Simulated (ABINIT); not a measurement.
CuCl:

```
Cu Cl
1.0
     3.91000    0.00000    0.00000
    -1.95500    3.38616    0.00000
     0.00000    0.00000    6.42000
Cu Cl
2 2
Cartesian
  1.9550 1.1287 3.2100
  0.0000 2.2574 0.0000
  1.9550 1.1287 5.6817
  0.0000 2.2574 2.4717
```

```yaml
Program: ABINIT 10.8.3 (patched build)
Task: single point
Functional: PBE
Potentials_or_basis: JTH PAW PBE v2.0
Cutoff: 707 eV
k_mesh: 8 × 8 × 4
Occupations: fermi-dirac, width 0.05 eV
Spin: no spin polarisation
```

On this cell: pressure -2.5 GPa; largest force 0.038 eV/Å; band gap on the k mesh 0.43 eV, direct.

The same run follows on a disturbed copy (atoms moved at random, drawn with an rms of 0.05 Å):

```xyz
4
Lattice="3.9100 0.0000 0.0000 -1.9550 3.3862 0.0000 0.0000 0.0000 6.4200" Properties=species:S:1:pos:R:3 pbc="T T T"
Cu    1.9433    1.1335    3.2217
Cu    0.0519    2.2718   -0.0143
Cl    1.9680    1.1776    5.7597
Cl   -0.0368    2.2570    2.4517
```

**Question.** What changes?

**Answer.** The energy moves by +4.9 meV/atom; pressure -2.2 GPa; largest force 0.308 eV/Å; band gap on the k mesh 0.45 eV, direct.

Forces in eV/Å, atoms in the order of the input:
```
Cu  -0.030 -0.011  0.024
Cu  -0.078  0.059  0.079
Cl   0.063 -0.082 -0.290
Cl   0.045  0.033  0.186
```

Stress tensor (GPa, compression positive):
```
-1.78 -0.04 -0.14
-0.04 -2.32  0.06
-0.14  0.06 -2.56
```

Cost: of two timed runs behind this (PBE single point; inputs of 4 atoms), the shorter took 2.9 min of wall time and the longer 14 min, on one thread of Intel Xeon Platinum 8375C (Ice Lake). Launch command: `abinit run.abi > log 2>&1`. The hosts were shared with other jobs, which can slow a run.
